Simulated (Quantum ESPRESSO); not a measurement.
# TePb (Pm-3m) in Quantum ESPRESSO: notebook

Runs on TePb. Level: LDA. Tasks: single point, equation of state.

Program: Quantum ESPRESSO 7.5. These are calculated values, not measurements. Logs are shortened: lines on timing, memory, paths and dates and some standing lists are left out, and cuts for length are marked.

### 1 Starting point

Symmetry: Pm-3m, No. 221, cubic system. Conventional cell: a = 4.002 Å, b = 4.002 Å, c = 4.002 Å, α = 90.00°, β = 90.00°, γ = 90.00°. Around Pb (site symmetry m-3m) lie 8 Te at 3.47 Å. Te (site symmetry m-3m) is surrounded by 8 Pb at 3.47 Å.

Measurements of this composition are mostly on another form, of space group No. 225.

### 2 Single point, LDA, 30.13 Å³/atom

The input, pw.in:

```
&CONTROL
  calculation = 'scf'
  prefix = 'pwscf'
  outdir = './tmp'
  pseudo_dir = './pseudo'
  tprnfor = .true.
  tstress = .true.
  disk_io = 'nowf'
/
&SYSTEM
  ibrav = 0
  nat = 2
  ntyp = 2
  ecutwfc = 80
  nbnd = 22
  occupations = 'smearing'
  smearing = 'fd'
  degauss = 0.00367493
/
&ELECTRONS
  conv_thr = 4d-10
  electron_maxstep = 120
  mixing_beta = 0.5
/
ATOMIC_SPECIES
Pb   207.2000 Pb.upf
Te   127.6000 Te.upf
CELL_PARAMETERS angstrom
   3.9205847483    0.0000000000    0.0000000000
   0.0000000000    3.9205847483    0.0000000000
   0.0000000000    0.0000000000    3.9205847483
ATOMIC_POSITIONS crystal
Pb     0.0000000000    0.0000000000    0.0000000000
Te     0.5000000000    0.5000000000    0.5000000000
K_POINTS automatic
7 7 7 0 0 0
```

Potentials or basis: PseudoDojo 0.4.1 SR LDA standard.

Run with:

```console
> OMP_NUM_THREADS=1 pw.x -in pw.in > pw.out
```

pw.out:

```text
This program is part of the open-source Quantum ESPRESSO suite
     for quantum simulation of materials; please cite
         "P. Giannozzi et al., J. Phys.:Condens. Matter 21 395502 (2009);
         "P. Giannozzi et al., J. Phys.:Condens. Matter 29 465901 (2017);
         "P. Giannozzi et al., J. Chem. Phys. 152 154105 (2020);
     in publications or presentations arising from this work. More details at

     Message from routine setup:
     using ibrav=0 with symmetry is DISCOURAGED, use correct ibrav instead

     G-vector sticks info
     --------------------
     sticks:   dense  smooth     PW     G-vecs:    dense   smooth      PW
     Sum        1389    1389    401                39127    39127    6031

     Using Slab Decomposition

     bravais-lattice index     =            0
     lattice parameter (alat)  =       7.4088  a.u.
     unit-cell volume          =     406.6766 (a.u.)^3
     number of atoms/cell      =            2
     number of atomic types    =            2
     number of electrons       =        30.00
     number of Kohn-Sham states=           22
     kinetic-energy cutoff     =      80.0000  Ry
     charge density cutoff     =     320.0000  Ry
     scf convergence threshold =      4.0E-10
     mixing beta               =       0.5000
     number of iterations used =            8  plain     mixing
     Exchange-correlation= SLA  PW   NOGX NOGC
                           (   1   4   0   0   0   0   0)

     celldm(1)=   7.408831  celldm(2)=   0.000000  celldm(3)=   0.000000
     celldm(4)=   0.000000  celldm(5)=   0.000000  celldm(6)=   0.000000

     crystal axes: (cart. coord. in units of alat)
               a(1) = (   1.000000   0.000000   0.000000 )
               a(2) = (   0.000000   1.000000   0.000000 )
               a(3) = (   0.000000   0.000000   1.000000 )

     reciprocal axes: (cart. coord. in units 2 pi/alat)
               b(1) = (  1.000000  0.000000  0.000000 )
               b(2) = (  0.000000  1.000000  0.000000 )
               b(3) = (  0.000000  0.000000  1.000000 )

     PseudoPot. # 1 for Pb read from file:
     Pb.upf
     Pseudo is Norm-conserving + core correction, Zval = 14.0
     Generated using ONCVPSP code by D. R. Hamann
     Using radial grid of 1638 points,  6 beta functions with:
                l(1) =   0
                l(2) =   0
                l(3) =   1
                l(4) =   1
                l(5) =   2
                l(6) =   2

     PseudoPot. # 2 for Te read from file:
     Te.upf
     Pseudo is Norm-conserving + core correction, Zval = 16.0
     Generated using ONCVPSP code by D. R. Hamann
     Using radial grid of 1278 points,  6 beta functions with:
                l(1) =   0
                l(2) =   0
                l(3) =   1
                l(4) =   1
                l(5) =   2
                l(6) =   2

     atomic species   valence    mass     pseudopotential
     Pb               14.00   207.20000     Pb( 1.00)
     Te               16.00   127.60000     Te( 1.00)

     48 Sym. Ops., with inversion, found

   Cartesian axes

     site n.     atom                  positions (alat units)
         1        Pb     tau(   1) = (   0.0000000   0.0000000   0.0000000  )
         2        Te     tau(   2) = (   0.5000000   0.5000000   0.5000000  )

     number of k points=    20  Fermi-Dirac smearing, width (Ry)=  0.0037
                       cart. coord. in units 2pi/alat
        k(    1) = (   0.0000000   0.0000000   0.0000000), wk =   0.0058309
        k(    2) = (   0.0000000   0.0000000   0.1428571), wk =   0.0349854
        k(    3) = (   0.0000000   0.0000000   0.2857143), wk =   0.0349854
        k(    4) = (   0.0000000   0.0000000   0.4285714), wk =   0.0349854
        k(    5) = (   0.0000000   0.1428571   0.1428571), wk =   0.0699708
        k(    6) = (   0.0000000   0.1428571   0.2857143), wk =   0.1399417
        k(    7) = (   0.0000000   0.1428571   0.4285714), wk =   0.1399417
        k(    8) = (   0.0000000   0.2857143   0.2857143), wk =   0.0699708
        k(    9) = (   0.0000000   0.2857143   0.4285714), wk =   0.1399417
        k(   10) = (   0.0000000   0.4285714   0.4285714), wk =   0.0699708
        k(   11) = (   0.1428571   0.1428571   0.1428571), wk =   0.0466472
        k(   12) = (   0.1428571   0.1428571   0.2857143), wk =   0.1399417
        k(   13) = (   0.1428571   0.1428571   0.4285714), wk =   0.1399417
        k(   14) = (   0.1428571   0.2857143   0.2857143), wk =   0.1399417
        k(   15) = (   0.1428571   0.2857143   0.4285714), wk =   0.2798834
        k(   16) = (   0.1428571   0.4285714   0.4285714), wk =   0.1399417
        k(   17) = (   0.2857143   0.2857143   0.2857143), wk =   0.0466472
        k(   18) = (   0.2857143   0.2857143   0.4285714), wk =   0.1399417
        k(   19) = (   0.2857143   0.4285714   0.4285714), wk =   0.1399417
        k(   20) = (   0.4285714   0.4285714   0.4285714), wk =   0.0466472

     Dense  grid:    39127 G-vectors     FFT dimensions: (  45,  45,  45)

     Initial potential from superposition of free atoms

     starting charge      29.9982, renormalised to      30.0000
     Starting wfcs are   18 randomized atomic wfcs +    4 random wfcs

     Self-consistent Calculation

     iteration #  1     ecut=    80.00 Ry     beta= 0.50
     Davidson diagonalization with overlap
     ethr =  1.00E-02,  avg # of iterations =  3.6

     Threshold (ethr) on eigenvalues was too large:
     Diagonalizing with lowered threshold

     Davidson diagonalization with overlap
     ethr =  1.41E-04,  avg # of iterations =  2.7

     total energy              =    -349.79671420 Ry
     estimated scf accuracy    <       0.04164408 Ry

     iteration #  2     ecut=    80.00 Ry     beta= 0.50
     Davidson diagonalization with overlap
     ethr =  1.39E-04,  avg # of iterations =  2.6

     total energy              =    -349.80671087 Ry
     estimated scf accuracy    <       0.01566822 Ry

     iteration #  3     ecut=    80.00 Ry     beta= 0.50
     Davidson diagonalization with overlap
     ethr =  5.22E-05,  avg # of iterations =  2.4

     total energy              =    -349.80980023 Ry
     estimated scf accuracy    <       0.00049130 Ry

     iteration #  4     ecut=    80.00 Ry     beta= 0.50
     Davidson diagonalization with overlap
     ethr =  1.64E-06,  avg # of iterations =  5.1

     total energy              =    -349.80987388 Ry
     estimated scf accuracy    <       0.00002550 Ry

     iteration #  5     ecut=    80.00 Ry     beta= 0.50
     Davidson diagonalization with overlap
     ethr =  8.50E-08,  avg # of iterations =  2.0

     total energy              =    -349.80987819 Ry
     estimated scf accuracy    <       0.00000157 Ry

     iteration #  6     ecut=    80.00 Ry     beta= 0.50
     Davidson diagonalization with overlap
     ethr =  5.23E-09,  avg # of iterations =  2.0

     total energy              =    -349.80987842 Ry
     estimated scf accuracy    <       0.00000007 Ry

     iteration #  7     ecut=    80.00 Ry     beta= 0.50
     Davidson diagonalization with overlap
     ethr =  2.17E-10,  avg # of iterations =  2.2

     total energy              =    -349.80987843 Ry
     estimated scf accuracy    <       0.00000002 Ry

     iteration #  8     ecut=    80.00 Ry     beta= 0.50
     Davidson diagonalization with overlap
     ethr =  7.61E-11,  avg # of iterations =  1.9

     End of self-consistent calculation

          k = 0.0000 0.0000 0.0000 (  4945 PWs)   bands (ev):

   -25.7645 -25.7645 -25.7615 -25.7615 -25.7615  -6.4033  -6.4033  -6.3030
    -6.3030  -6.3030  -2.0552   3.8557   8.8769   8.8769   8.8769  14.5757
    14.5757  16.1378  16.1378  16.1378  21.2821  22.1991

          k = 0.0000 0.0000 0.1429 (  4905 PWs)   bands (ev):

   -25.7645 -25.7635 -25.7617 -25.7617 -25.7615  -6.4024  -6.3868  -6.3094
    -6.3094  -6.3026  -1.8808   3.4622   8.7643   9.0726   9.0726  14.6847
    14.7282  15.5715  15.5715  15.9451  20.9487  21.4477

          k = 0.0000 0.0000 0.2857 (  4929 PWs)   bands (ev):

   -25.7644 -25.7622 -25.7622 -25.7614 -25.7613  -6.4004  -6.3500  -6.3237
    -6.3237  -6.3017  -1.3831   2.4681   8.9231   9.6173   9.6173  12.8535
    14.3000  14.3000  15.1725  18.3816  19.1098  21.6513

          k = 0.0000 0.0000 0.4286 (  4937 PWs)   bands (ev):

   -25.7644 -25.7626 -25.7626 -25.7614 -25.7595  -6.3988  -6.3351  -6.3351
    -6.3206  -6.3009  -0.7320   1.4353   9.6113  10.2837  10.2837  11.1829
    13.1411  13.1411  15.7909  17.7820  21.6365  22.7073

          k = 0.0000 0.1429 0.1429 (  4929 PWs)   bands (ev):

   -25.7640 -25.7630 -25.7619 -25.7617 -25.7617  -6.3938  -6.3778  -6.3170
    -6.3097  -6.3079  -1.7078   3.2274   8.0195   9.2580   9.7555  13.5420
    15.2211  15.3715  15.4730  16.5937  19.9163  20.4445

          k = 0.0000 0.1429 0.2857 (  4917 PWs)   bands (ev):

   -25.7637 -25.7625 -25.7622 -25.7616 -25.7610  -6.3891  -6.3433  -6.3339
    -6.3227  -6.3073  -1.2177   2.4848   7.7491   9.7682  10.2259  11.9800
    14.2672  14.7855  16.0491  18.6233  19.3544  20.1767

          k = 0.0000 0.1429 0.4286 (  4935 PWs)   bands (ev):

   -25.7637 -25.7629 -25.7626 -25.7616 -25.7592  -6.3871  -6.3473  -6.3337
    -6.3138  -6.3062  -0.5893   1.5849   8.2957   9.4379  10.3710  12.0114
    13.2941  13.5969  16.5816  18.7236  20.7167  20.9651

          k = 0.0000 0.2857 0.2857 (  4919 PWs)   bands (ev):

   -25.7630 -25.7628 -25.7622 -25.7622 -25.7596  -6.3735  -6.3564  -6.3216
    -6.3188  -6.3184  -0.7611   2.3734   6.7226   9.2300  10.1654  12.1087
    14.0578  14.9650  17.3978  18.7079  19.1748  19.6440

          k = 0.0000 0.2857 0.4286 (  4912 PWs)   bands (ev):

   -25.7635 -25.7626 -25.7625 -25.7621 -25.7582  -6.3743  -6.3673  -6.3304
    -6.3182  -6.2920  -0.2201   1.9776   6.7422   7.7637  10.5825  13.0083
    13.6885  14.2232  17.6528  19.0797  19.2223  20.2816

          k = 0.0000 0.4286 0.4286 (  4909 PWs)   bands (ev):

   -25.7640 -25.7626 -25.7626 -25.7619 -25.7569  -6.3953  -6.3576  -6.3281
    -6.3275  -6.2685   0.1514   2.3709   5.9505   6.3980  10.7713  13.9255
    14.0800  14.5081  17.0737  18.1689  18.5530  18.9659

          k = 0.1429 0.1429 0.1429 (  4920 PWs)   bands (ev):

   -25.7630 -25.7630 -25.7619 -25.7619 -25.7619  -6.3770  -6.3770  -6.3189
    -6.3146  -6.3146  -1.5371   3.0726   8.2213   8.2213  10.5574  13.1432
    14.8158  14.8158  16.4460  16.4460  20.5306  20.5306

          k = 0.1429 0.1429 0.2857 (  4920 PWs)   bands (ev):

   -25.7629 -25.7625 -25.7625 -25.7619 -25.7608  -6.3751  -6.3393  -6.3349
    -6.3298  -6.3136  -1.0571   2.5066   7.6360   8.7926  10.3267  12.6469
    13.3752  14.8373  16.7274  18.6271  19.6802  20.3739

          k = 0.1429 0.1429 0.4286 (  4928 PWs)   bands (ev):

   -25.7629 -25.7629 -25.7629 -25.7618 -25.7590  -6.3735  -6.3484  -6.3419
    -6.3128  -6.3084  -0.4549   1.7314   7.9993   9.0725   9.5344  12.0635
    12.9978  14.7200  17.2439  19.1303  19.5077  19.8576

          k = 0.1429 0.2857 0.2857 (  4916 PWs)   bands (ev):

   -25.7630 -25.7624 -25.7624 -25.7618 -25.7596  -6.3567  -6.3536  -6.3299
    -6.3269  -6.3173  -0.6179   2.4331   6.9361   8.8577   9.2230  12.6015
    13.8610  13.9135  18.0465  19.3928  19.5405  20.3537

          k = 0.1429 0.2857 0.4286 (  4912 PWs)   bands (ev):

   -25.7635 -25.7629 -25.7624 -25.7615 -25.7581  -6.3711  -6.3502  -6.3398
    -6.3257  -6.2906  -0.1102   2.1159   6.8937   7.8099   9.5494  11.8568
    13.5311  14.6084  18.0701  18.7750  19.5669  21.2235

          k = 0.1429 0.4286 0.4286 (  4908 PWs)   bands (ev):

   -25.7639 -25.7628 -25.7628 -25.7609 -25.7569  -6.3906  -6.3397  -6.3367
    -6.3361  -6.2681   0.2305   2.5048   6.1722   6.5763   9.9320  12.2718
    13.3189  13.8593  17.9422  19.1950  19.9574  20.8886

          k = 0.2857 0.2857 0.2857 (  4914 PWs)   bands (ev):

   -25.7630 -25.7630 -25.7630 -25.7596 -25.7596  -6.3549  -6.3440  -6.3440
    -6.3160  -6.3160  -0.2381   2.5234   7.5507   7.5507   8.6151  12.1321
    12.1321  14.2233  18.9225  19.8278  19.8278  22.3416

          k = 0.2857 0.2857 0.4286 (  4924 PWs)   bands (ev):

   -25.7635 -25.7634 -25.7629 -25.7596 -25.7578  -6.3675  -6.3576  -6.3424
    -6.3149  -6.2844   0.1650   2.4807   7.1115   7.6658   8.4062  10.6192
    12.4193  13.5890  19.4162  20.3335  20.6313  22.9137

          k = 0.2857 0.4286 0.4286 (  4880 PWs)   bands (ev):

   -25.7639 -25.7634 -25.7634 -25.7586 -25.7569  -6.3802  -6.3563  -6.3552
    -6.2990  -6.2672   0.4239   2.8571   6.8147   7.0373   8.6064  10.4974
    11.4209  12.2043  20.4125  21.7304  22.2308  23.4894

          k = 0.4286 0.4286 0.4286 (  4875 PWs)   bands (ev):

   -25.7638 -25.7638 -25.7638 -25.7569 -25.7569  -6.3732  -6.3704  -6.3704
    -6.2665  -6.2665   0.5984   3.2188   7.4400   7.7413   7.7413   9.8056
     9.8056  10.6392  23.0173  23.6458  23.6458  25.9210

     the Fermi energy is    10.5307 ev

!    total energy              =    -349.80987844 Ry
     estimated scf accuracy    <          1.6E-10 Ry
     smearing contrib. (-TS)   =      -0.00116955 Ry
     internal energy E=F+TS    =    -349.80870889 Ry

     The total energy is F=E-TS. E is the sum of the following terms:
     one-electron contribution =    -113.58527597 Ry
     hartree contribution      =      73.37832639 Ry
     xc contribution           =     -88.01137864 Ry
     ewald contribution        =    -221.59038067 Ry

     convergence has been achieved in   8 iterations

     Forces acting on atoms (cartesian axes, Ry/au):

     atom    1 type  1   force =     0.00000000    0.00000000    0.00000000
     atom    2 type  2   force =     0.00000000    0.00000000    0.00000000

     Total force =     0.000000     Total SCF correction =     0.000000

     Computing stress (Cartesian axis) and pressure

          total   stress  (Ry/bohr**3)                   (kbar)     P=      -15.70
  -0.00010672   0.00000000   0.00000000          -15.70        0.00        0.00
   0.00000000  -0.00010672   0.00000000            0.00      -15.70        0.00
   0.00000000   0.00000000  -0.00010672            0.00        0.00      -15.70

=------------------------------------------------------------------------------=
   JOB DONE.
=------------------------------------------------------------------------------=
```

It took 24 s on 1 thread of Arm Neoverse V2, shared host; peak memory 0.1 GiB.

What came out:

| Property | Result |
| --- | --- |
| Free energy | -4759.4059 eV |
| Pressure | -1.6 GPa |
| Band gap on the k mesh | none (metal or under the smearing width) |

### 3 Single point, LDA, 30.77 Å³/atom

Changes to pw.in since step 2:

```diff
@@ -28,5 +28,5 @@
 CELL_PARAMETERS angstrom
-   3.9205847483    0.0000000000    0.0000000000
-   0.0000000000    3.9205847483    0.0000000000
-   0.0000000000    0.0000000000    3.9205847483
+   3.9481954097    0.0000000000    0.0000000000
+   0.0000000000    3.9481954097    0.0000000000
+   0.0000000000    0.0000000000    3.9481954097
 ATOMIC_POSITIONS crystal
```

Potentials or basis: PseudoDojo 0.4.1 SR LDA standard.

Run with:

```console
> OMP_NUM_THREADS=1 pw.x -in pw.in > pw.out
```

Wall time 27 s (1 thread of Arm Neoverse V2, shared host); peak memory 0.1 GiB.

The run converged. Its results:

```
Free energy            : -4759.3898 eV
Pressure               : -2.4 GPa
Band gap on the k mesh : none (metal or under the smearing width)
```

### 4 Single point, LDA, 31.41 Å³/atom

Changes to pw.in since step 3:

```diff
@@ -28,5 +28,5 @@
 CELL_PARAMETERS angstrom
-   3.9481954097    0.0000000000    0.0000000000
-   0.0000000000    3.9481954097    0.0000000000
-   0.0000000000    0.0000000000    3.9481954097
+   3.9754252041    0.0000000000    0.0000000000
+   0.0000000000    3.9754252041    0.0000000000
+   0.0000000000    0.0000000000    3.9754252041
 ATOMIC_POSITIONS crystal
```

Run with:

```console
> OMP_NUM_THREADS=1 pw.x -in pw.in > pw.out
```

Run time: 29 s. Hardware: 1 thread of Arm Neoverse V2, shared host; peak memory 0.1 GiB.

It converged, with:

```
Free energy            : -4759.3672 eV
Pressure               : -3.2 GPa
Band gap on the k mesh : none (metal or under the smearing width)
```

### 5 Single point, LDA, 32.05 Å³/atom

Changes to pw.in since step 4:

```diff
@@ -28,5 +28,5 @@
 CELL_PARAMETERS angstrom
-   3.9754252041    0.0000000000    0.0000000000
-   0.0000000000    3.9754252041    0.0000000000
-   0.0000000000    0.0000000000    3.9754252041
+   4.0022870000    0.0000000000    0.0000000000
+   0.0000000000    4.0022870000    0.0000000000
+   0.0000000000    0.0000000000    4.0022870000
 ATOMIC_POSITIONS crystal
```

Run with:

```console
> OMP_NUM_THREADS=1 pw.x -in pw.in > pw.out
```

Wall time 29 s (1 thread of Arm Neoverse V2, shared host); peak memory 0.1 GiB.

Results (log left out):

```yaml
Free_energy: -4759.3386 eV
Pressure: -3.9 GPa
Band_gap_on_the_k_mesh: none (metal or under the smearing width)
```

### 6 Single point, LDA, 32.70 Å³/atom

Changes to pw.in since step 5:

```diff
@@ -28,5 +28,5 @@
 CELL_PARAMETERS angstrom
-   4.0022870000    0.0000000000    0.0000000000
-   0.0000000000    4.0022870000    0.0000000000
-   0.0000000000    0.0000000000    4.0022870000
+   4.0287929844    0.0000000000    0.0000000000
+   0.0000000000    4.0287929844    0.0000000000
+   0.0000000000    0.0000000000    4.0287929844
 ATOMIC_POSITIONS crystal
```

Potentials or basis: PseudoDojo 0.4.1 SR LDA standard.

Run with:

```console
> OMP_NUM_THREADS=1 pw.x -in pw.in > pw.out
```

Run time: 30 s. Hardware: 1 thread of Arm Neoverse V2, shared host; peak memory 0.1 GiB.

The run converged. Its results:

```
Free energy            : -4759.3046 eV
Pressure               : -4.6 GPa
Band gap on the k mesh : none (metal or under the smearing width)
```

### 7 Single point, LDA, 33.34 Å³/atom

Changes to pw.in since step 6:

```diff
@@ -28,5 +28,5 @@
 CELL_PARAMETERS angstrom
-   4.0287929844    0.0000000000    0.0000000000
-   0.0000000000    4.0287929844    0.0000000000
-   0.0000000000    0.0000000000    4.0287929844
+   4.0549547108    0.0000000000    0.0000000000
+   0.0000000000    4.0549547108    0.0000000000
+   0.0000000000    0.0000000000    4.0549547108
 ATOMIC_POSITIONS crystal
```

Run with:

```console
> OMP_NUM_THREADS=1 pw.x -in pw.in > pw.out
```

It took 29 s on 1 thread of Arm Neoverse V2, shared host; peak memory 0.1 GiB.

Results (log left out):

```
Free energy            : -4759.2659 eV
Pressure               : -5.1 GPa
Band gap on the k mesh : none (metal or under the smearing width)
```

### 8 Single point, LDA, 33.98 Å³/atom

Changes to pw.in since step 7:

```diff
@@ -28,5 +28,5 @@
 CELL_PARAMETERS angstrom
-   4.0549547108    0.0000000000    0.0000000000
-   0.0000000000    4.0549547108    0.0000000000
-   0.0000000000    0.0000000000    4.0549547108
+   4.0807831442    0.0000000000    0.0000000000
+   0.0000000000    4.0807831442    0.0000000000
+   0.0000000000    0.0000000000    4.0807831442
 ATOMIC_POSITIONS crystal
```

Run with:

```console
> OMP_NUM_THREADS=1 pw.x -in pw.in > pw.out
```

Wall time 30 s (1 thread of Arm Neoverse V2, shared host); peak memory 0.1 GiB.

Results (log left out):

| Item | Value |
| --- | --- |
| Free energy | -4759.2229 eV |
| Pressure | -5.6 GPa |
| Band gap on the k mesh | none (metal or under the smearing width) |

### 9 Equation of state, LDA

Potentials or basis: PseudoDojo 0.4.1 SR LDA standard.

This step only gathers the single runs of the series.

What came out:

| Item | Value |
| --- | --- |
| Equilibrium volume | 29.15 Å³/atom (rough: see the caveat) |
| Bulk modulus | 50 GPa (rough) |

Energy against volume, from the lowest point:
| volume (Å³/atom) | energy (meV/atom) |
| --- | --- |
| 30.132 | 0.00 |
| 30.773 | 8.01 |
| 31.414 | 19.35 |
| 32.055 | 33.65 |
| 32.696 | 50.63 |
| 33.337 | 69.99 |
| 33.978 | 91.49 |

Caveat: the minimum lies near or beyond the end of the volumes run. Spin-orbit coupling is left out, which matters for the levels of Pb, Te.
